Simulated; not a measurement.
## LaMg₃ in the BiF3-type structure

**What was measured.** From “Magnetic properties of the heavy fermion antiferromagnet CeMg3”, 2010, arxiv:1011.5414, for a bulk crystal of LaMg3: lattice constant a 7.468 Å.

Computed with an electronic-structure code (plane waves, PAW, 420 eV cutoff): PBE, scalar-relativistic, no spin polarisation, Γ-centred 8×8×8 mesh, 0.05 eV Gaussian smearing. The datasets are the program's generated set soft_2.

```xyz
4
Lattice="0.0000 3.7539 3.7539 3.7539 0.0000 3.7539 3.7539 3.7539 0.0000" Properties=species:S:1:pos:R:3 pbc="T T T"
La    0.0000    0.0000    0.0000
Mg    3.7539    3.7539    3.7539
Mg    1.8770    1.8770    1.8770
Mg    5.6309    5.6309    5.6309
```

The compound is reported in the structure type of the start.

The geometry was relaxed with PBE and stays fixed; the gap of the first row includes a band path, the others are on their meshes. A negative pressure means that the level wants a smaller cell.

```json
{"level": "PBE", "k-mesh": "8×8×8", "gap (eV)": "metal", "P (GPa)": "0.0", "f electrons (Löwdin)": "0.15", "rough cost (core-min)": "–"}
{"level": "PBE with spin–orbit coupling", "k-mesh": "8×8×8", "gap (eV)": "metal", "P (GPa)": "0.0", "f electrons (Löwdin)": "0.15", "rough cost (core-min)": "0.7"}
{"level": "LDA", "k-mesh": "8×8×8", "gap (eV)": "metal", "P (GPa)": "-2.6", "f electrons (Löwdin)": "0.16", "rough cost (core-min)": "0.13"}
{"level": "r²SCAN", "k-mesh": "8×8×8, 500 eV", "gap (eV)": "metal", "P (GPa)": "-0.1", "f electrons (Löwdin)": "0.13", "rough cost (core-min)": "0.24"}
{"level": "HSE06", "k-mesh": "6×6×6", "gap (eV)": "metal", "P (GPa)": "-0.1", "f electrons (Löwdin)": "0.08", "rough cost (core-min)": "4"}
```

Q: What do the gap and the pressure become under PBEsol (8×8×8)?

A: Gap zero (metallic), pressure -1.2 GPa; cost about 7 core-seconds.

**Reading the ladder.**

To first order a pressure P at this geometry moves the equilibrium volume by ΔV/V ≈ P/B0, with B0 = 37 GPa from PBE's equation of state: PBEsol −1.17/37.2 = −3.1 %, about 25.6 Å³/atom; LDA −2.57/37.2 = −6.9 %, about 24.6 Å³/atom; HSE06 −0.14/37.2 = −0.4 %, about 26.3 Å³/atom (from 26.45). These are estimates, not relaxations, and those over 6 % overshoot where the cell shrinks, since it stiffens.

The pressures rise from LDA over PBEsol to PBE. The gradient terms favour an uneven density and so weaken the binding; PBEsol's are smaller than PBE's, and LDA has none.

**Against experiment.** Measured lattice constant a of LaMg3: 7.468 Å (“Magnetic properties of the heavy fermion antiferromagnet CeMg3”, 2010, arxiv:1011.5414). This calculation gives 7.508 Å (+0.5 %). The calculation is for a static lattice, without zero-point motion or thermal expansion.

The hybrid's mesh is coarser. The hybrid's pressure is less tightly converged. Pressures are a third of the stress tensor's trace; costs are rough, on shared cores (Intel(R) Xeon(R) Platinum 8259CL CPU @ 2.50GHz (Skylake/Cascade Lake)).
